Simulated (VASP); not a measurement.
Write the native input for VASP 6.6.1 that does the following.

```yaml
Task: single point
Functional: PBE
Potentials_or_basis: VASP PAW PBE potentials, release 64 (Cu, Ni)
Cutoff: 520 eV
k_mesh: 12 × 12 × 12
Occupations: fermi-dirac, width 0.05 eV
Spin: collinear spin, ferromagnetic start
Starting_moments: "[0.6, 1.0] μB"
Further_INCAR_settings: ALGO = Normal; EDIFF = 1e-07; NBANDS = 22
```

The structure of CuNi lies in POSCAR:

```
CuNi
1.0
    1.2389857026      0.7153287289      4.0715166638
   -1.2389857026      0.7153287289      4.0715166638
    0.0000000000     -1.4306574578      4.0715166638
Cu Ni
1 1
Direct
    0.0275800000     -0.0053910000     -0.0093850000
    0.4808150000      0.5194710000      0.4973660000
```

The cell comes from a database or a generator and needn't be the stable form of this composition.

The cell isn't the ideal one: atoms moved at random, drawn with an rms of 0.05 Å.

These files were run (other wordings do the same):

INCAR

```
PREC     = Accurate       # precision mode
ENCUT    = 520            # plane-wave cutoff, eV
EDIFF    = 1E-7           # SCF threshold, eV
ISMEAR   = -1             # smearing method
SIGMA    = 0.05           # smearing width, eV
LREAL    = False          # projectors in reciprocal space
LASPH    = True           # aspherical terms in the spheres
NELM     = 100            # most SCF steps
ALGO     = Normal         # electronic algorithm
ISIF     = 2              # what is computed and relaxed
LWAVE    = False          # write WAVECAR
LCHARG   = True           # write CHGCAR
ISPIN    = 2              # spin polarisation
MAGMOM   = 0.6 1          # initial moments
LORBIT   = 11             # projections on sites
LMAXMIX  = 4              # l up to which the mixer works
GGA      = PE             # functional
LELF     = True           # ELF
LVHAR    = True         
NBANDS   = 22             # bands
```

KPOINTS

```
regular mesh
0
Gamma
  12 12 12
```

Potentials or basis: VASP PAW PBE potentials, release 64 (Cu, Ni).

Run with:

```sh
$ cat potpaw_PBE.64/Cu/POTCAR potpaw_PBE.64/Ni/POTCAR > POTCAR
$ mpirun -np 1 vasp_std > vasp.out
```

It gave:

```
Pressure                                              : 9.4 GPa
Largest force                                         : 0.686 eV/Å
Band gap on the k mesh                                : none (metal or under the smearing width)
Net moment                                            : 0.00 μB per cell
Valence electrons inside the program's atomic spheres : Cu 10.10; Ni 9.35
```

It took 16 min on 1 thread of Intel(R) Xeon(R) Platinum 8488C (Sapphire Rapids), on a shared host, peak memory 0.73 GiB.
